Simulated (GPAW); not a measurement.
Crystal: SiC (Moissanite 3C).

```
Si C
1.0
     0.00000    2.17900    2.17900
     2.17900    0.00000    2.17900
     2.17900    2.17900    0.00000
Si C
1 1
Direct
  0.00000 0.00000 0.00000
  0.75000 0.75000 0.75000
```

| Quantity | Value |
| --- | --- |
| Program | GPAW 26.7.0 |
| Task | relaxation of cell and atoms |
| Functional | revPBE |
| Potentials or basis | the program's PAW data sets (release 1.2.1) made for this functional |
| Cutoff | 800 eV |
| Basis | pw |
| k mesh | 10 × 10 × 10 |
| Occupations | fermi-dirac, width 0.05 eV |
| Spin | no spin polarisation |

At the start: pressure 7.0 GPa; volume 10.35 Å³/atom.

Question: How do energy, volume and symmetry change on relaxing?

Answer: Over 3 steps the energy falls by 7.5 meV/atom and the volume is 10.67 Å³/atom (+3.1 %); space group F-43m (No. 216, to 0.05 Å).

The path:
| step | energy change (eV) | largest force (eV/Å) | pressure (GPa) | volume (Å³) |
| --- | --- | --- | --- | --- |
| 1 | 0.0000 | 0.0000 | 6.99 | 20.69 |
| 2 | -0.0077 | 0.0000 | 4.76 | 20.89 |
| 3 | -0.0151 | 0.0000 | 0.14 | 21.34 |

Final structure:
```
Si C
1.0
     0.00000    2.20163    2.20163
     2.20163    0.00000    2.20163
     2.20163    2.20163    0.00000
Si C
1 1
Direct
  0.00000 0.00000 0.00000
  0.75000 0.75000 0.75000
```

Caveat: the real-space grid changes only in steps as the cell moves.

Time and hardware: the revPBE cell relaxation behind this (2 atoms in its input) took 37 s of wall time on one thread of Arm Neoverse V1. The host was shared with other jobs, which can slow a run.
